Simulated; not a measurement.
In2Au under pressure: fit and missing row

In2Au, Fm-3m, a = 6.695 Å. The structure is a COD entry; whether it is the stable form wasn't checked. The program: PBE, PAW, 420 eV, Γ-centred 12×12×12 mesh on 3 atoms, Gaussian smearing 0.10 eV; no spin polarisation. Cell and atoms are relaxed at each pressure, and no other structure is tried, so the rows at high pressure may lie past a change of phase.

| V (Å³/atom) | P (GPa) |
| --- | --- |
| ? | 60.07 |
| 19.254 | 29.95 |
| 21.017 | 14.99 |
| 22.348 | 7.97 |
| 23.785 | 2.97 |
| 25.004 | 0.02 |
| 26.796 | -3.05 |

Problem. Take V0 = 25.004 Å³/atom, count pressures from its P0 = 0.02 GPa, fit the third-order Birch–Murnaghan form to the other rows, and predict the missing volume.

Solution. With the Eulerian strain f = ½[(V0/V)^(2/3) − 1] and y = (P − P0)/[3f(1 + 2f)^(5/2)], the form is the line y = B0 + 1.5 B0 (B0′ − 4) f. Rows (f, y): 0.09515, 67.8; 0.06139, 60.9; 0.03887, 56.5; 0.01694, 53.4; -0.02255, 50.9. Means f = 0.03796, y = 57.900; Σ(Δf)² = 0.007924, ΣΔfΔy = 1.153; the slope is their ratio. y = 52.37 + 145.6 f GPa, so B0 = 52.4 GPa and B0′ = 4 + 2 × (145.6)/(3 × 52.37) = 5.85. P = 60.07 GPa is met at f = 0.14453 (y = 73.41), so V = V0 (1 + 2f)^(−3/2) = 17.085 Å³/atom. The run gave 17.202 Å³/atom, so the fit is 0.117 Å³/atom too low, 1.2 % of the span of the series, against an rms of 0.057 Å³/atom on the fitted rows. The row lies outside the fitted range. A fourth-order term fitted to the same rows gives P = 64.77 GPa at this row's volume (the line 57.84, the run 60.07), no gain. With a term in f² added B0′ becomes 5.02, so this figure hangs on the form.

Spin–orbit coupling is left out, which can shift energies with elements as heavy as these.

Timing: 7 of the runs behind this (inputs of 3 atoms) took 9 to 35 s of wall time each (median 29 s), on 1 to 2 threads of Arm Neoverse V2 (where recorded). For example: PBE cell relaxation, 9 s on 2 threads. Some hosts were shared, and the program was a development build.
